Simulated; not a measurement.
ZrS2:

```
CELL_PARAMETERS angstrom
3.69138 0.00000 0.00000
-1.84569 3.19683 0.00000
0.00000 0.00000 6.04108
ATOMIC_POSITIONS crystal
Zr 0.00000 0.00000 0.00000
S 0.33333 0.66667 0.23791
S 0.66667 0.33333 0.76209
```

The cell is a database's computed one.

| Item | Value |
| --- | --- |
| Program | unnamed code |
| Task | relaxation of cell and atoms |
| Functional | RPBE |
| Dispersion | D3(BJ) |
| Potentials or basis | built-in PAW |
| Cutoff | 420 eV (not typed: the program's choice for these potentials) |
| k mesh | 8 × 8 × 5 |
| Occupations | fermi-dirac, width 0.05 eV |
| Spin | no spin polarisation |

At the start: volume 23.76 Å³/atom.

Task: How do energy, volume and symmetry change on relaxing?

Result: It ends after 9 steps and the volume is 17.69 Å³/atom (-25.6 %); space group P-3m1 (No. 164, to 0.05 Å).

Step by step:
| step | energy change (eV) | largest force (eV/Å) | volume (Å³) |
| --- | --- | --- | --- |
| 1 | 0.0000 | 0.4406 | 71.29 |
| 2 | -0.3170 | 0.6176 | 63.61 |
| 3 | -0.4813 | 0.0717 | 56.20 |
| 4 | -0.5515 | 0.0228 | 53.11 |
| 5 | -0.5538 | 0.0734 | 52.44 |
| 6 | -0.5567 | 0.0048 | 52.93 |
| 7 | -0.5567 | 0.0004 | 53.10 |
| 8 | -0.5568 | 0.0000 | 53.07 |
| 9 | -0.5555 | 0.0010 | 53.07 |

Final structure:
```xyz
3
Lattice="3.3950 0.0000 0.0000 -1.6975 2.9402 0.0000 0.0000 0.0000 5.3165" Properties=species:S:1:pos:R:3 pbc="T T T"
Zr    0.0000    0.0000    0.0000
S     0.0000    1.9601    1.5288
S     1.6975    0.9801    3.7877
```

Caveat: the volume moved by over 15 %; the plane-wave basis is chosen anew once the cell has moved, so the energies of steps on either side of that aren't comparable; the PAW data sets come from PBE, with cores solved anew for the run's functional, which leaves a small shift of forces and pressure.

Timing: the RPBE+D3(BJ) cell relaxation behind this (3 atoms in its input) took 36 s (wall time) on 2 threads of Intel Xeon at 2.5 GHz (Skylake/Cascade Lake), with a peak memory of 0.41 GiB. Launch command: `dft run input.yaml --threads 2 --pin off --max-ram 5632MiB --backend cpu --events-out ev --progress --plain --runs-dir out`. The host was shared with other jobs. The program was a development build.
